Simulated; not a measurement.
## BaPb₂C₂O₆F₂: ¹³⁷Ba nuclear quadrupole resonance

Cell: a computed structure from the Materials Project (it need not be an observed phase).

Space group R-3m:H (No. 166); a = 5.2488, c = 24.0514 Å, γ = 120.00°.

| site | Wyckoff | site symmetry | x | y | z |
| --- | --- | --- | --- | --- | --- |
| Ba | 3a | -3m | 0.0000 | 0.0000 | 0.0000 |
| Pb | 6c | 3m | 0.0000 | 0.0000 | 0.2166 |
| C | 6c | 3m | 0.0000 | 0.0000 | 0.4298 |
| O | 18h | .m | 0.8571 | 0.1429 | 0.4306 |
| F | 6c | 3m | 0.0000 | 0.0000 | 0.3098 |

One atom of each set is listed; the run and its k-mesh use a cell of 13 atoms with edges of 8.57, 8.57, 8.57 Å.

Level of theory: DFT, PBE, plane waves and PAW (field gradients read without the response of the frozen cores, which leaves them typically 4 to 6 % off), scalar-relativistic, 420 eV cutoff, Γ-centred 5×5×5 k-points, Fermi–Dirac smearing 0.02 eV.

¹³⁷Ba: I = 3/2, Q = 236.0 mb (year-2017 value). Static lattice, zero field.

Problem. At which frequencies do the ¹³⁷Ba NQR lines lie?

Solution. For I = 3/2 there is one line, ν = (|C_Q|/2)(1 + η²/3)^½.

```
site  atoms  V_zz (10²¹ V/m²)  C_Q (MHz)     η  line frequencies (MHz)
  Ba      1             -4.73      -27.0  0.00                    13.5
```

Problem. And for ¹³⁵Ba (I = 3/2, Q = 153.0 mb) on Ba?

Solution. C_Q scales with Q to -17.5 MHz, with lines at 8.74 MHz.

An axis of threefold or higher order runs through Ba, so V_zz lies along it and η is zero.

Without spin–orbit coupling (the program notes it for Ba) the gradients can shift by some per cent, and by up to a factor of two, as the program warns.

The run behind this (13 atoms in its input) needed 5.8 s on one thread of AMD EPYC 9R45 (Zen 5), with a peak memory of 0.61 GiB. Command: `dft run input.yaml --threads 1 --pin off --max-ram 3072MiB --backend cpu --events-out ev --progress --plain --runs-dir out`. The host was shared, and the program was a development build.
